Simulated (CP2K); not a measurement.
# Ta2C in CP2K: the effect of functional

Ta2C:

```
Ta C
1.0
     3.10590    0.00000    0.00000
    -1.55295    2.68979    0.00000
     0.00000    0.00000    4.94640
Ta C
2 1
Direct
  0.66667 0.33333 0.74799
  0.33333 0.66667 0.25201
  0.00000 0.00000 0.00000
```

Alike in all runs:

| Property | Result |
| --- | --- |
| Program | CP2K 2026.2 |
| Task | atomic charges |
| Potentials or basis | POTENTIAL_UZH Ta GTH-PBE-q13, C GTH-PBE-q4; TZVP-MOLOPT-PBE-GTH basis |
| Density cutoff | 9184 eV |
| k mesh | 10 × 10 × 6 |
| Occupations | fermi-dirac, width 0.05 eV |
| Spin | no spin polarisation |

| functional | pressure (GPa) |
| --- | --- |
| LDA | -6.1 |
| PBEsol | -3.4 |
| revPBE | 3.7 |
| AM05 | -4.4 |
| rev-vdW-DF2 | 0.4 |
| r2SCAN | ? |

Task: What does the run with functional r2SCAN give?

Result: Pressure 1.0 GPa.

Caveats: the potentials were made for another functional, which shifts forces and pressure; the basis of atomic orbitals isn't converged, which shifts pressures, moduli and gaps.

Runs at the PBE level aren't shown here.

Run times: 6 timed runs behind this (inputs of 3 atoms) needed 1.8 to 5.8 min of wall time each (median 2.5 min), on one thread of Arm Neoverse V2. Launch command: `OMP_NUM_THREADS=1 cp2k.psmp -i ta2c_charges.inp -o ta2c_charges.out`. The hosts were shared, so the times are rough.
